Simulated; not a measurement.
# NbRu (P4/mmm): further runs

One crystal, NbRu, is run at these levels: PBEsol; tasks: relaxation of cell and atoms.

All numbers are computed with an electronic-structure code; they aren't measurements. Logs are shortened: lines on timing, memory, paths and dates and some standing lists are left out, and cuts for length are marked.

## 1. Starting point

Symmetry: P4/mmm, No. 123, tetragonal system. Conventional cell: a = 3.000 Å, b = 3.000 Å, c = 3.380 Å, α = 90.00°, β = 90.00°, γ = 90.00°. Ru (site symmetry 4/mmm) is surrounded by 8 Nb at 2.71 Å and 4 Ru at 3.00 Å. Around Nb (site symmetry 4/mmm) lie 8 Ru at 2.71 Å and 4 Nb at 3.00 Å.

## 2. Relaxation of cell and atoms, PBEsol, target pressure 5 GPa, at which the enthalpy is minimised

Contents of input.yaml:

```yaml
crystal:
  lattice:
    - [3.0, 0.0, 0.0]
    - [0.0, 3.0, 0.0]
    - [0.0, 0.0, 3.38]
  atoms:
    - { symbol: Ru, position: [0.5, 0.5, 0.5] }
    - { symbol: Nb, position: [0.0, 0.0, 0.0] }
hamiltonian:
  xc: pbesol
  pseudopotentials: { kind: paw }
kpoints:
  mp_grid: { grid: [9, 9, 8] }
scf:
  occupations: { method: fermi_dirac, width: 0.05 }
output:
  forces: true
  stress: true
  eigenvalues: true
relax:
  f_tol: 0.01
  max_steps: 40
  cell: { stress_tol: 0.05, p_target: 5.0 }
```

Potentials or basis: built-in PAW.

Run with:

```console
> dft run input.yaml --threads 2 --pin off --max-ram 5632MiB --backend cpu --events-out ev --progress --plain --runs-dir out
```

The program printed:

```text
Warning: RAYON_NUM_THREADS=2 ignored (pool sized by the plan → 2); use --threads N
Engine: dft, aarch64-unknown-linux-gnu
Pseudopotentials: kind: paw
Pseudopotential: Ru, paw, valence charge 16, recommended cutoff 420 eV (normal), Ru.paw
Pseudopotential: Nb, paw, valence charge 13, recommended cutoff 420 eV (normal), Nb.paw
Functional definition: PBEsol
  exchange = pbesol_x
  correlation = pbesol_c
Crystal: 2 atoms, lattice volume = 30.420 Å³
Basis set: ecut = 420 eV, 595 PW (Γ), exchange–correlation on 48×48×48 points (8 copies of the dense FFT grid, shifted against one another)
Bands: 19, of which v1, the nominal top of the filled ones, is band 15 counted from 1 (14 counted from 0)
Symmetry: 16 space group operations
Space group: P4/mmm (ITA 123), of the structure as read, at distance tolerance 3.1e-5 Å
k-points: 75 of 648
Non-local potential: Ru, projectors of the file, l = 0: 3, l = 1: 2, l = 2: 2, l = 3: 1
Non-local potential: Nb, projectors of the file, l = 0: 3, l = 1: 2, l = 2: 2, l = 3: 1
PAW form: soft (Blöchl's): semilocal exchange-correlation on the pseudo side does not see the compensation charge
PAW frozen core: Ru, regenerated for the run's functional, and the local potential with it (the file was generated under x = pbe(κ = 0.804, μ = 0.2195149727645171), c = pbe(β = 0.06672455060314922))
PAW frozen core: Nb, regenerated for the run's functional, and the local potential with it (the file was generated under x = pbe(κ = 0.804, μ = 0.2195149727645171), c = pbe(β = 0.06672455060314922))
PAW one-centre angular grid: Ru, 590 points (default); XC on 64 Gauss nodes
PAW one-centre angular grid: Nb, 590 points (default); XC on 64 Gauss nodes
Initial density: superposition of atomic densities (neutral atoms: chi_scale 0, normalization atom), corrected by the library's trained network
Initial wavefunctions: pseudopotential atomic-orbital guess
Functional: x = pbesol(κ = 0.804, μ = 0.12345679012345678), c = pbesol(β = 0.046)
SCF iter   1: F=—  HF=-10312.297234 eV  |F-HF|=—  |Δ(HF+E_count)|=         —  Δρ=7.47e-3  dr2=1.16e-2  ethr=1.77e-3  ⟨swp⟩=5.0  Hψ=5910  notcnv=0
preconditioner: auto → none  [metal: Δε(μ)=0.018 eV  Ē_g=5.315 eV  σ=0.050 eV  W_gap=0.09  n_scr=6 (ndim 8)  ℏωp=24.3 eV  f_vac=0.000  D(μ)=3.17/eV (n_scr^D=40)  sad-step TF]
SCF iter   2: F=—  HF=-10312.295413 eV  |F-HF|=—  |Δ(HF+E_count)|=   1.82e-3  Δρ=3.59e-3  dr2=2.72e-3  ethr=4.00e-5  ⟨swp⟩=2.3  Hψ=2941  notcnv=0
SCF iter   3: F=—  HF=-10312.294505 eV  |F-HF|=—  |Δ(HF+E_count)|=   9.08e-4  Δρ=4.22e-4  dr2=4.99e-5  ethr=9.39e-6  ⟨swp⟩=2.7  Hψ=2399  notcnv=0
SCF iter   4: F=—  HF=-10312.294514 eV  |F-HF|=—  |Δ(HF+E_count)|=   8.76e-6  Δρ=1.13e-4  dr2=4.99e-6  ethr=1.72e-7  ⟨swp⟩=2.4  Hψ=2293  notcnv=0
SCF iter   5: F=—  HF=-10312.294513 eV  |F-HF|=—  |Δ(HF+E_count)|=   9.25e-7  Δρ=2.15e-5  dr2=1.12e-7  ethr=1.72e-8  ⟨swp⟩=2.5  Hψ=2113  notcnv=0
SCF iter   6: F=-10312.294513 eV  HF=-10312.294513 eV  |F-HF|=9.82e-10  |Δ(HF+E_count)|=   1.90e-8  Δρ=5.17e-6  dr2=3.34e-9  ethr=3.45e-10  ⟨swp⟩=4.2  Hψ=5116  notcnv=0
SCF 1 converged in 6 iterations: F = -10312.294513 eV  dr2 = 3.34e-9
relax step   1: F+E_penalty+E_count = -10312.29451287 eV  Δ(F+E_penalty+E_count) = +0.000e0 eV  max|allowed force component| = 1.735e-29 eV/Å  Δτ_max = 0.0000 Å  P = +4.628 GPa  Ω = 30.420 Å³  (6 SCF iters, dr2 threshold 1.00e-7 eV, accepted)
Crystal: 2 atoms, lattice volume = 30.325 Å³
Basis set: ecut = 420 eV, 579 PW (Γ), exchange–correlation on 48×48×48 points (8 copies of the dense FFT grid, shifted against one another)
Initial density: handed on by an earlier stage of this run
Initial wavefunctions: those handed on with the density
iter 1 solved again at ethr=3.80e-6 eV; its pass at ethr=3.10e-3 eV (dr2=1.10e-3 eV) is discarded
SCF iter   1: F=—  HF=-10312.294045 eV  |F-HF|=—  |Δ(HF+E_count)|=         —  Δρ=2.42e-3  dr2=7.58e-4  ethr=3.80e-6  ⟨swp⟩=2.1  Hψ=8888  notcnv=0
preconditioner: auto → none  [metal: Δε(μ)=0.011 eV  Ē_g=5.319 eV  σ=0.050 eV  W_gap=0.05  n_scr=6 (ndim 8)  ℏωp=24.3 eV  f_vac=0.000  D(μ)=2.90/eV (n_scr^D=28)]
SCF iter   2: F=—  HF=-10312.293950 eV  |F-HF|=—  |Δ(HF+E_count)|=   9.46e-5  Δρ=1.14e-3  dr2=1.24e-4  ethr=2.61e-6  ⟨swp⟩=1.0  Hψ=1425  notcnv=0
SCF iter   3: F=—  HF=-10312.293945 eV  |F-HF|=—  |Δ(HF+E_count)|=   5.81e-6  Δρ=1.62e-4  dr2=4.10e-6  ethr=4.27e-7  ⟨swp⟩=1.0  Hψ=1425  notcnv=0
iter 4 did not close the SCF: its close was put off for the readings that it lacked (scf_convergence_deferred on its scf_iter line)
[... 28 lines left out ...]
iter 5 did not close the SCF: its close was put off for the readings that it lacked (scf_convergence_deferred on its scf_iter line)
SCF iter   5: F=-10312.296036 eV  HF=-10312.296036 eV  |F-HF|=7.28e-12  |Δ(HF+E_count)|=  3.73e-10  Δρ=7.11e-7  dr2=4.29e-11  ethr=4.87e-12  ⟨swp⟩=2.2  Hψ=2318  notcnv=0
SCF iter   6: F=-10312.296036 eV  HF=-10312.296036 eV  |F-HF|=3.64e-12  |Δ(HF+E_count)|=  5.46e-12  Δρ=1.01e-7  dr2=3.83e-12  ethr=1.00e-12  ⟨swp⟩=1.0  Hψ=3150  notcnv=0
SCF 4 converged in 6 iterations: F = -10312.296036 eV  dr2 = 3.83e-12
relax step   4: F+E_penalty+E_count = -10312.29603570 eV  Δ(F+E_penalty+E_count) = +5.520e-4 eV  max|allowed force component| = 6.548e-29 eV/Å  Δτ_max = 0.0000 Å  P = +5.012 GPa  Ω = 30.380 Å³  energy of the carried Pulay correction = +6.413e-6 eV  (6 SCF iters, dr2 threshold 1.86e-7 eV, accepted)
Initial wavefunctions: pseudopotential atomic-orbital guess (no wavefunctions were taken with the density)
iter 1 solved again at ethr=3.73e-8 eV; its pass at ethr=3.10e-3 eV (dr2=1.08e-5 eV) is discarded
SCF iter   1: F=—  HF=-10312.296026 eV  |F-HF|=—  |Δ(HF+E_count)|=         —  Δρ=3.34e-5  dr2=2.32e-8  ethr=3.73e-8  ⟨swp⟩=3.0  Hψ=10218  notcnv=0
preconditioner: auto → none  [metal: Δε(μ)=0.011 eV  Ē_g=5.306 eV  σ=0.050 eV  W_gap=0.05  n_scr=6 (ndim 8)  ℏωp=24.3 eV  f_vac=0.000  D(μ)=2.98/eV (n_scr^D=32)]
SCF iter   2: F=—  HF=-10312.296033 eV  |F-HF|=—  |Δ(HF+E_count)|=   6.96e-6  Δρ=1.58e-5  dr2=3.89e-9  ethr=8.02e-11  ⟨swp⟩=2.1  Hψ=2436  notcnv=0
SCF iter   3: F=—  HF=-10312.296033 eV  |F-HF|=—  |Δ(HF+E_count)|=   1.34e-8  Δρ=2.59e-6  dr2=1.12e-10  ethr=1.34e-11  ⟨swp⟩=2.0  Hψ=2062  notcnv=0
iter 4 did not close the SCF: its close was put off for the readings that it lacked (scf_convergence_deferred on its scf_iter line)
SCF iter   4: F=-10312.296033 eV  HF=-10312.296033 eV  |F-HF|=0.00e0  |Δ(HF+E_count)|=  4.11e-10  Δρ=2.11e-7  dr2=4.89e-12  ethr=1.00e-12  ⟨swp⟩=1.0  Hψ=1425  notcnv=0
iter 5 did not close the SCF: its close was put off for the readings that it lacked (scf_convergence_deferred on its scf_iter line)
SCF iter   5: F=-10312.296033 eV  HF=-10312.296033 eV  |F-HF|=1.82e-12  |Δ(HF+E_count)|=  1.82e-12  Δρ=4.49e-8  dr2=1.75e-13  ethr=1.00e-12  ⟨swp⟩=1.0  Hψ=1425  notcnv=0
iter 6 did not close the SCF: its close was put off for the readings that it lacked (scf_convergence_deferred on its scf_iter line)
SCF iter   6: F=-10312.296033 eV  HF=-10312.296033 eV  |F-HF|=0.00e0  |Δ(HF+E_count)|=  1.82e-12  Δρ=7.07e-9  dr2=9.76e-15  ethr=1.00e-12  ⟨swp⟩=1.0  Hψ=1425  notcnv=0
iter 7 did not close the SCF: its close was put off for the readings that it lacked (scf_convergence_deferred on its scf_iter line)
SCF iter   7: F=-10312.296033 eV  HF=-10312.296033 eV  |F-HF|=1.82e-12  |Δ(HF+E_count)|=    0.00e0  Δρ=1.70e-9  dr2=2.35e-16  ethr=1.00e-12  ⟨swp⟩=1.0  Hψ=1425  notcnv=0
SCF iter   8: F=-10312.296033 eV  HF=-10312.296033 eV  |F-HF|=1.82e-12  |Δ(HF+E_count)|=  3.64e-12  Δρ=4.05e-10  dr2=2.69e-17  ethr=1.00e-12  ⟨swp⟩=2.0  Hψ=4125  notcnv=0
SCF 5 converged in 8 iterations: F = -10312.296033 eV  dr2 = 2.69e-17
relax step   5: F+E_penalty+E_count = -10312.29603313 eV  Δ(F+E_penalty+E_count) = +2.571e-6 eV  max|allowed force component| = 5.443e-29 eV/Å  Δτ_max = 0.0000 Å  P = +5.011 GPa  Ω = 30.380 Å³  stress off target by 1.39e-2 GPa  SCF on the basis re-selected at this cell (its energy is not comparable with the rows above)  (8 SCF iters)
basis re-selected at this cell: Δ(F+E_penalty+E_count) = +2.571e-6 eV, ΔP = -0.000 GPa vs the last step (what re-selecting the basis moved, of the pressure what is left beyond the Pulay correction that the steps carried, after the strain that the cell walked since its last selection, with what the two solves' SCF thresholds leave and, on support functions, any second-order correction that the steps lacked; it is no measure of the basis error at this ecutwfc). This SCF's stress stands 1.39e-2 GPa from its target on what of the cell is left free (relax.cell.stress_tol is 5.00e-2 GPa) and its largest allowed force component is 5.44e-29 eV/Å (relax.f_tol is 1.00e-2 eV/Å): within both
SCF converged after 8 iterations
Free energy (F): -10312.296033 eV
Harris-Foulkes:  -10312.296033 eV  (|F-HF|=1.82e-12)
Internal energy: -10312.272737 eV  (E = F + TS)
E sigma→0 (E₀):  -10312.284385 eV
Entropy (-TS):   -0.023297 eV (-11.648 meV/atom)
Fermi energy:    21.658470 eV
--- Per-component energies (eV) ---
  E_band       = -115.431910
  E_kinetic    = 912.896464
  E_local      = -2004.773539  (includes V_loc(G=0)·N_el)
  E_nonlocal   = 465.856208
  E_hartree    = 647.792996
  E_xc         = -365.422207
  E_vxc        = -453.093549  (∫ρ·V_xc dr)
  E_paw        = -6417.460596  (= ΣΔE_a)
  E_vpaw       = -331.903296  (= ΣTr[D̂ρ^β])
  E_aug_tail   = -0.000189  (compensation charges beyond the density's cutoff)
  E_ewald      = -3551.603878
  E_core_change = 0.442005  (= ΣΔE_core)
  E_smearing   = -0.023297  (= −TS)
  E_closure    = -0.000000  (closes the sum)
  Σ components = -10312.296033   (vs F -10312.296033, Δ=0.00e0)
--- Forces (eV/Å), atoms counted from 1 ---
  atom   1  Ru    -0.00000000    -0.00000000    -0.00000000
  atom   2  Nb     0.00000000     0.00000000     0.00000000
  max |Σ_I F_I| component: 9.31e-29 eV/Å
--- Stress (GPa, compression-positive) ---
        5.013927      -0.000000       0.000000
       -0.000000       5.013927      -0.000000
        0.000000      -0.000000       5.005635
  P = ⅓ Tr σ = 5.0112 GPa (50.112 kbar)
--- Band table (eV; the first three rows and the last of 75) ---
  k-point 0: bands = ["-51.2045", "-33.5718", "-21.2596", "-21.1668", "-21.1668", "-9.5625", "-9.3863", "-9.3863", "14.0546", "15.6360", "15.8696", "19.2242", "19.2242", "20.1129", "21.9802", "23.2679", "25.4526", "25.6355", "25.6355"]
  k-point 1: bands = ["-51.2039", "-33.5708", "-21.2643", "-21.1652", "-21.1652", "-9.6057", "-9.3881", "-9.3881", "14.3609", "15.8668", "16.0197", "19.2770", "19.2770", "20.2011", "21.6219", "23.2447", "24.9493", "24.9493", "25.2714"]
  k-point 2: bands = ["-51.2024", "-33.5684", "-21.2756", "-21.1613", "-21.1613", "-9.7088", "-9.3924", "-9.3924", "15.2052", "16.4572", "16.4642", "19.4444", "19.4444", "20.4385", "20.7243", "23.0612", "23.6776", "23.6776", "24.8180"]
  k-point 74: bands = ["-51.1734", "-33.4441", "-21.3174", "-21.3162", "-21.2770", "-9.9166", "-9.9129", "-9.7186", "17.8999", "18.0295", "18.3959", "18.7580", "18.9159", "19.0026", "21.3375", "22.1436", "24.8386", "25.7139", "29.7040"]
--- Relaxed structure (4 steps of the walk, 4 accepted, 1 SCFs on fresh bases) ---
  F+E_penalty+E_count = -10312.29603313 eV   max|allowed force component| = 5.443e-29 eV/Å   (the final SCF, on the basis selected at the relaxed cell)
  cell:  # Å, volume = 30.3802 Å³
    - [3.0166741779318538, -1.8508675321564278e-34, 0.0]
    - [-1.8508675321564278e-34, 3.0166741779318538, 0.0]
    - [0.0, 0.0, 3.338365427874935]
  atoms:
    - { symbol: Ru, position: [0.49999999999999994, 0.49999999999999994, 0.5] }
    - { symbol: Nb, position: [8.902410550227457e-36, 5.03111582151939e-36, 0.0] }
```

Wall time 7.1 s (2 threads of Arm Neoverse V2, shared host); peak memory 0.34 GiB.

Results:

| Quantity | Value |
| --- | --- |
| Free energy | -10312.2960 eV |
| Relaxed volume | 15.19 Å³/atom |
| Relaxed cell | a = 3.017 Å, b = 3.017 Å, c = 3.338 Å, α = 90.00°, β = 90.00°, γ = 90.00° |
| Space group after relaxing (to 0.05 Å) | P4/mmm (No. 123) |
| Energy change on relaxing (the enthalpy is what falls) | -0.8 meV/atom |
| Ionic steps | 5 |
| Pressure after relaxing | 5.0 GPa |
| Band gap on the k mesh | none (metal or under the smearing width) |

Step by step:
| step | energy change (eV) | largest force (eV/Å) | volume (Å³) |
| --- | --- | --- | --- |
| 1 | 0.0000 | 0.0000 | 30.42 |
| 2 | 0.0006 | 0.0000 | 30.32 |
| 3 | -0.0021 | 0.0000 | 30.40 |
| 4 | -0.0015 | 0.0000 | 30.38 |
| 5 | -0.0015 | 0.0000 | 30.38 |

Final structure:
```cif
data_structure
_symmetry_space_group_name_H-M 'P 1'
_symmetry_Int_Tables_number 1
_cell_length_a 3.0167
_cell_length_b 3.0167
_cell_length_c 3.3384
_cell_angle_alpha 90.000
_cell_angle_beta 90.000
_cell_angle_gamma 90.000
_cell_volume 30.38
loop_
_atom_site_label
_atom_site_type_symbol
_atom_site_fract_x
_atom_site_fract_y
_atom_site_fract_z
_atom_site_occupancy
Ru1 Ru 0.50000 0.50000 0.50000 1
Nb1 Nb 0.00000 0.00000 0.00000 1
```

Caveat: the plane-wave basis is chosen anew once the cell has moved, so the energies of steps on either side of that aren't comparable; the PAW data sets come from PBE, with cores solved anew for the run's functional, which leaves a small shift of forces and pressure.

## 3. Relaxation of cell and atoms, PBEsol, target pressure 10 GPa, at which the enthalpy is minimised

Edit input.yaml of step 2 so:

```diff
@@ -22,2 +22,2 @@
   max_steps: 40
-  cell: { stress_tol: 0.05, p_target: 5.0 }
+  cell: { stress_tol: 0.05, p_target: 10.0 }
```

Potentials or basis: built-in PAW.

Run with:

```console
> dft run input.yaml --threads 2 --pin off --max-ram 5632MiB --backend cpu --events-out ev --progress --plain --runs-dir out
```

Run time: 8.7 s. Hardware: 2 threads of Arm Neoverse V2, shared host; peak memory 0.34 GiB.

The run converged. Its results:

| Property | Result |
| --- | --- |
| Free energy | -10312.2714 eV |
| Relaxed volume | 14.93 Å³/atom |
| Relaxed cell | a = 3.000 Å, b = 3.000 Å, c = 3.318 Å, α = 90.00°, β = 90.00°, γ = 90.00° |
| Space group after relaxing (to 0.05 Å) | P4/mmm (No. 123) |
| Energy change on relaxing (the enthalpy is what falls) | +11.5 meV/atom |
| Ionic steps | 5 |
| Pressure after relaxing | 10.0 GPa |
| Band gap on the k mesh | none (metal or under the smearing width) |

Step by step:
| step | energy change (eV) | largest force (eV/Å) | volume (Å³) |
| --- | --- | --- | --- |
| 1 | 0.0000 | 0.0000 | 30.42 |
| 2 | 0.0195 | 0.0000 | 29.91 |
| 3 | 0.0227 | 0.0000 | 29.86 |
| 4 | 0.0230 | 0.0000 | 29.85 |
| 5 | 0.0231 | 0.0000 | 29.85 |

Final structure:
```
CELL_PARAMETERS angstrom
2.99955 0.00000 0.00000
0.00000 2.99955 0.00000
0.00000 0.00000 3.31798
ATOMIC_POSITIONS crystal
Ru 0.50000 0.50000 0.50000
Nb 0.00000 0.00000 0.00000
```

Levels at points of the mesh, in eV from the Fermi level:
```
            k point  band 11  band 12  band 13  band 14  band 15  band 16  band 17  band 18
 (0.00, 0.00, 0.00)    -5.93    -2.49    -2.49    -1.59     0.32     1.64     3.88     4.07
(0.00, 0.00, -0.50)    -4.14    -2.76    -1.82    -1.82    -0.81     0.32     0.46     0.46
```

Caveat: the plane-wave basis is chosen anew once the cell has moved, so the energies of steps on either side of that aren't comparable; the PAW data sets come from PBE, with cores solved anew for the run's functional, which leaves a small shift of forces and pressure.
